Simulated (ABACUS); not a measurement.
**AlP: equation of state with PBE**

AlP:

```xyz
2
Lattice="0.0000 2.7255 2.7255 2.7255 0.0000 2.7255 2.7255 2.7255 0.0000" Properties=species:S:1:pos:R:3 pbc="T T T"
P     4.0882    4.0882    4.0882
Al    0.0000    0.0000    0.0000
```

```yaml
Program: ABACUS 3.10.1
Task: equation of state
Functional: PBE
Potentials_or_basis: unnamed-code NC PBE
Cutoff: 1361 eV
Density_cutoff: 5442 eV
Basis: TZDP LCAO (the cutoffs set its grid)
k_mesh: 7 × 7 × 7
Occupations: fermi-dirac, width 0.05 eV
Spin: no spin polarisation
Orbital_files: P P_confined-atom_7au_3s3p2d1f.orb, Al Al_confined-atom_8au_3s3p2d1f.orb
Radial_cutoff_of_the_potentials_pseudo_rcut: 10 bohr
SCF_threshold_on_the_density: 1e-07
Max_SCF_steps: 100
Eigensolver: scalapack_gvx
Mixing: broyden
Mixing_share: 0.7
Symmetry_key: 1
Bands: 8
```

* Equilibrium volume: 20.92 Å³/atom
* Bulk modulus: 82 GPa
* Pressure derivative of the bulk modulus: 4.1 (rough: it moves with the points fitted)

Energy against volume, from the lowest point:
```csv
volume (Å³/atom),energy (meV/atom)
19.031,50.05
19.841,14.59
20.651,0.00
21.461,2.53
```

All runs of the series together: 29 s on 4 threads of Intel(R) Xeon(R) 6975P-C (Granite Rapids), with other jobs on the host.

Caveat: the atomic orbitals were generated for these runs and aren't a published set; the basis of atomic orbitals isn't converged, which shifts pressures, moduli and gaps. Zero-point motion and thermal expansion aren't in these numbers.
